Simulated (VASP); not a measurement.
# What a higher cutoff (eV) costs: DFT+U run

VASP 6.6.1. In each row only this setting changes. Both runs of a row used the same kind of processor and as many cores (4) on a shared host; rows can differ in both.

| Material | Functional | Atoms | Cutoff (eV), loosest | Time (s) | Cutoff (eV), tightest | Time (s) | Ratio |
|---|---|---|---|---|---|---|---|
| MnO (P6_3mc) | PBE+U | 4 | 300 | 10 | 700 | 28 | 2.7 |
| MnF₂ (P4_2/mnm) | PBE+U | 6 | 300 | 26 | 700 | 31 | 1.2 |
| MnSe (F-43m) | r2SCAN+U | 4 | 300 | 22 | 700 | 42 | 1.9 |
| MnO (Cm) | PBEsol+U | 4 | 300 | 15 | 700 | 44 | 2.8 |
| CoO (I4/mmm) | PBE+U | 4 | 300 | 35 | 700 | 65 | 1.9 |
| NiI₂ (R-3m) | PBEsol+U | 6 | 300 | 41 | 700 | 148 | 3.6 |
| CrO₂ (Cmcm) | PBEsol+U | 6 | 300 | 57 | 700 | 156 | 2.7 |
| SrVO₃ (Pm-3m) | PBE+U | 10 | 300 | 134 | 700 | 477 | 3.6 |

The tightest run takes 1.2 to 3.6 times as long as the loosest, 2.7 times in the median. These times include fixed costs, such as the start and steps that the setting doesn't touch.

Hardware used for the timed run behind this: 4 MPI ranks of Intel Xeon Platinum 8259CL (Skylake/Cascade Lake). The machine was shared with other jobs.
